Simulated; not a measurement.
Take a crystal in which K has been replaced by Na on all its sites, with the cell rescaled by a rough guess (in some cases also distorted within its space group) and nothing relaxed:

```cif
data_structure
_symmetry_space_group_name_H-M 'P 1'
_symmetry_Int_Tables_number 1
_cell_length_a 5.4028
_cell_length_b 5.4028
_cell_length_c 5.4028
_cell_angle_alpha 60.000
_cell_angle_beta 60.000
_cell_angle_gamma 60.000
_cell_volume 111.52
loop_
_atom_site_label
_atom_site_type_symbol
_atom_site_fract_x
_atom_site_fract_y
_atom_site_fract_z
_atom_site_occupancy
Na1 Na 0.25000 0.25000 0.25000 1
Na2 Na 0.75000 0.75000 0.75000 1
Te1 Te 0.00000 0.00000 0.00000 1
```

Computed with DFT PBE, scalar-relativistic, plane waves, PAW.

Cutoff 420 eV; k points 6×6×6 on the computed 3-atom cell (Γ-centred); Gaussian smearing, width 0.02 eV; no spin polarisation.

Q: Will this cell want to expand or contract, and how hard?

A: The pressure is -1.8 GPa (positive in compression), so the cell would contract.

Q: Is it a metal on this mesh?

A: No: the gap is 1.73 eV, the least direct gap 1.73 eV.

Q: What is its energy against the elements in their standard states?

A: -0.912 eV/atom at this unrelaxed geometry, with the elements in the same functional.

Spin-orbit coupling is left out, which matters for the bands of heavy elements.

Time and hardware: 3 timed runs behind this took 1.3 to 10 s of wall time each, on one thread (processor not recorded). Of these: PBE single point, 1.3 s. The program was a development build.
